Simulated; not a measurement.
## YAs: what symmetry allows forces and stress to be

```xyz
2
Lattice="0.0000 2.8930 2.8930 2.8930 0.0000 2.8930 2.8930 2.8930 0.0000" Properties=species:S:1:pos:R:3 pbc="T T T"
Y     0.0000    0.0000    0.0900
As    2.8930    2.8930    2.8930
```

These are results of DFT PBE, scalar-relativistic, plane waves, PAW, not measurements.

Settings: cutoff 420 eV, Γ-centred mesh 12×12×12 on the computed 2-atom cell, Gaussian smearing of 0.10 eV; no spin polarisation.

This distorted cell has space group I4mm, with 8 operations.

Task: Without a calculation: in which directions can each atom feel a force?

Result: A force must be left unchanged by every operation that keeps its atom in place, so it lies in the space that those operations leave fixed. Atoms that the group maps onto each other feel forces of one size.
```
atom site symmetry operations at the site equivalent to atom allowed force (Cartesian)
  Y1            4mm                       8                   1   along (0.00, 0.00, 1.00)
 As2            4mm                       8                   2   along (0.00, 0.00, 1.00)
```

That leaves 2 independent force components of 6, tied by 1 condition that the forces sum to zero, so 1 remains. A relaxation in this cell that keeps the symmetry moves the atoms in these directions alone.

Task: And the stress tensor?

Result: It must be invariant under the point group, which leaves 2 independent components: yz, xz, xy vanish; xx = yy.

Task: Do the computed values obey this?

Result: Yes. Forces (eV/Å):
```
Y1   0.000  0.000 -0.465
As2  0.000  0.000  0.465
```

Stress (GPa, compression positive, xx yy zz yz xz xy): 1.57 1.57 2.38 0.00 0.00 0.00. The program imposes the same operations on density, forces and stress, so this confirms the analysis and is no independent test of the calculation.

Time and hardware: the PBE single point behind this (2 atoms in its input) took 12 s of wall time on one thread (processor not recorded). The program was a development build.
